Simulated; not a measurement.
Runs of the program on Li. It takes space group Im-3m (No. 229, cubic). The conventional cell has a = 3.509 Å, b = 3.509 Å, c = 3.509 Å, α = 90.00°, β = 90.00°, γ = 90.00°. Li (site symmetry m-3m) has 8 Li at 3.04 Å as nearest neighbours.

```csv
task,level,potentials or basis,cell,k mesh,cutoff (eV),points for each segment of the path,mesh quality,gap on the mesh (eV),pressure (GPa),relaxed volume (Å³/atom)
band structure,PBE,PseudoDojo stringent (PBE files),as given,11 × 11 × 11,1306,14,not flagged,none,-0.8,-
atomic charges,PBE0+D4,NC,as given,8 × 8 × 8,1034,-,not flagged,none,-0.6,-
single point,PBE,built-in PAW,cell strained at random at fixed volume,11 × 11 × 11,420,-,not flagged,none,-0.8,-
relaxation of cell and atoms,BLYP+D4,built-in PAW,relaxed,11 × 11 × 11,420,-,not flagged,-,0.0,(a)
relaxation of cell and atoms,RPBE+D3(BJ),built-in PAW,relaxed,11 × 11 × 11,420,-,not flagged,-,0.0,11.93
relaxation of cell and atoms,PBE+D4,built-in PAW,relaxed,11 × 11 × 11,420,-,not flagged,-,0.0,20.02
```

Alike in all rows: no spin polarisation; smearing fermi-dirac 0.05 eV.

Problem. Estimate the missing entries.

Solution. (a) 19.60.

Caveats: the potentials were made for another functional, which shifts forces and pressure (some runs); the plane-wave basis is chosen anew once the cell has moved, so the energies of steps on either side of that aren't comparable (some runs); pairwise dispersion overbinds metals, which lowers pressure and volume (some runs); the thresholds are loose for stress (some runs); the volume moved by over 15 % (some runs); the volume moved by -45 % from the deposited cell, more than functionals usually miss (some runs).

A gap of «none» marks a metal or a gap under the smearing width.

Cost: 6 timed runs behind this needed 0.64 to 30 s of wall time each (median 0.73 s), on 1 to 2 threads of various AMD EPYC and Intel Xeon processors. Of these: PBE band structure, 0.64 s on 2 threads; PBE+D4 cell relaxation, 0.68 s on 2 threads; BLYP+D4 cell relaxation, 0.69 s on 2 threads; RPBE+D3(BJ) cell relaxation, 0.77 s on 2 threads; PBE single point, 6.1 s on one thread. Each time covers all that its run computed. The hosts were shared, and the program was a development build.
